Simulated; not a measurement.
Clean, relaxed (110) surface of Si, space group Fd-3m (No. 227) (top face towards +c; atoms held fixed, by place in the list: 1, 2, 3, 4, 5, 6, 7, 8):

```yaml
crystal:
  lattice:
    - [7.66719, 0.00000, 0.00000]
    - [0.00000, 5.42152, 0.00000]
    - [0.00000, 0.00000, 22.75039]
  atoms:
    - { symbol: Si, position: [0.25000, 0.00000, 0.37362] }
    - { symbol: Si, position: [0.75000, 0.00000, 0.37362] }
    - { symbol: Si, position: [0.50000, 0.25000, 0.37362] }
    - { symbol: Si, position: [0.00000, 0.25000, 0.37362] }
    - { symbol: Si, position: [0.50000, 0.50000, 0.45787] }
    - { symbol: Si, position: [0.00000, 0.50000, 0.45787] }
    - { symbol: Si, position: [0.75000, 0.75000, 0.45787] }
    - { symbol: Si, position: [0.25000, 0.75000, 0.45787] }
    - { symbol: Si, position: [0.75000, 0.00396, 0.54250] }
    - { symbol: Si, position: [0.25000, 0.00396, 0.54250] }
    - { symbol: Si, position: [0.00000, 0.24604, 0.54250] }
    - { symbol: Si, position: [0.50000, 0.24604, 0.54250] }
    - { symbol: Si, position: [0.00000, 0.50890, 0.62203] }
    - { symbol: Si, position: [0.50000, 0.50890, 0.62203] }
    - { symbol: Si, position: [0.25000, 0.74110, 0.62203] }
    - { symbol: Si, position: [0.75000, 0.74110, 0.62203] }
```

All numbers below come from DFT PBE+D3(BJ), scalar-relativistic, plane waves, PAW. Cutoff 420 eV; k points 4×6×1 on the computed 16-atom cell (Γ-centred); Gaussian smearing, width 0.05 eV; no spin polarisation. A dipole correction removes the field between periodic images along c.

With the adsorbate the run is spin-polarised, so any moments that the slab's own atoms take up count into E_ads.

GeH3 is adsorbed on the top face, one adsorbate per 41.6 Å², and relaxed from 2 starting sites (fractions of a and b). The adsorption energy is E(slab + adsorbate) − E(slab) − E(free adsorbate, spin-polarised where open-shell). Heights count from the highest slab atom after relaxation. Δφ is the top face's. Δp counts per cell along +c. Bonded neighbours lie within 1.25 times the sum of covalent radii (1.35 for H) and, on that scale, within 12 % of the closest. With the adsorbate the cell is lengthened along c to keep the vacuum.

| start | ends at | E_ads (eV) | height (Å) | shortest contact | Δφ (eV) | Δp (e·Å) | whole? |
| --- | --- | --- | --- | --- | --- | --- | --- |
| top (Si) at (0.00, 0.51) | (0.02, 0.21), 1 bonded neighbour (Si), largest slab move 0.6 Å | -3.17 | 1.34 | Ge–Si 2.39 Å | -0.34 | +0.090 | yes |
| hollow (Si-Si-Si) at (0.00, 0.00) | (0.00, 0.16), 1 bonded neighbour (Si), largest slab move 0.6 Å | -2.93 | 1.08 | H–Si 1.66 Å | -0.44 | +0.093 | no, it splits |

Among the sites tried, the lowest end comes from the top (Si) at (0.00, 0.51) start; other sites may lie lower.

Each end is the local minimum or symmetric point that its start leads to. The slab is only 5.8 Å thick, so the energies aren't converged with thickness.

An atom lies near a switch of its D3 coefficient C6 between reference coordination numbers, so the dispersion energy changes steeply there and can make or shift the minimum.

Wall-clock times, where recorded: PBE+D3(BJ) cell relaxation (2 atoms), 4.2 s on 2 threads; PBE+D3(BJ) relaxation (4 runs, 4 to 20 atoms), 1.8 to 29 min each on 1 to 4 threads. They ran on various AMD EPYC, Arm Neoverse and Intel Xeon processors (where recorded). Launch command of the longest: `dft run input.yaml --threads 4 --pin off --max-ram 10240MiB --backend cpu --events-out ev --progress --plain --runs-dir out`. The times give a sense of scale, and aren't a controlled comparison. Some hosts were shared, so the times are rough. The program was a development build.
